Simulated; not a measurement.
The system is PdPt.

```
CELL_PARAMETERS angstrom
1.38340 0.79871 4.56037
-1.38340 0.79871 4.56037
0.00000 -1.59741 4.56037
ATOMIC_POSITIONS crystal
Pt 0.50000 0.50000 0.50000
Pd 0.00000 0.00000 0.00000
```

The cell comes from a database or a generator and needn't be the stable form of this composition.

| Property | Result |
| --- | --- |
| Program | unnamed code |
| Task | single point |
| Functional | PBE |
| Potentials or basis | built-in PAW |
| Cutoff | 420 eV (not typed: the program's choice for these potentials) |
| k mesh | 11 × 11 × 11 |
| Occupations | fermi-dirac, width 0.05 eV |
| Spin | no spin polarisation |

On this cell: pressure 4.4 GPa; largest force under 0.003 eV/Å; band gap on the k mesh none (metal or under the smearing width).

The same run follows on a disturbed copy (atoms moved at random, drawn with an rms of 0.05 Å):

```
Pt Pd
1.0
     1.38340    0.79871    4.56037
    -1.38340    0.79871    4.56037
     0.00000   -1.59741    4.56037
Pt Pd
1 1
Direct
  0.50149 0.49910 0.50495
  0.98729 0.01005 0.00339
```

**Question.** What changes?

**Answer.** The energy (extrapolated to zero smearing) moves by +2.2 meV/atom; pressure 4.4 GPa; largest force 0.269 eV/Å; band gap on the k mesh none (metal or under the smearing width).

Forces in eV/Å, atoms in the order of the input:
```
Pt  -0.091  0.000 -0.253
Pd   0.091  0.000  0.253
```

Stress tensor (GPa, compression positive):
```
 4.93 -0.04  0.06
-0.04  4.93 -0.03
 0.06 -0.03  3.47
```

Of two timed runs behind this (PBE single point; inputs of 2 atoms), the shorter took 3.4 s of wall time and the longer 16 s, on 2 threads of Intel Xeon at 2.7 GHz. Launch command: `dft run input.yaml --threads 2 --pin off --max-ram 5120MiB --backend cpu --events-out ev --progress --plain --runs-dir out`. The hosts were shared with other jobs. The program was a development build.
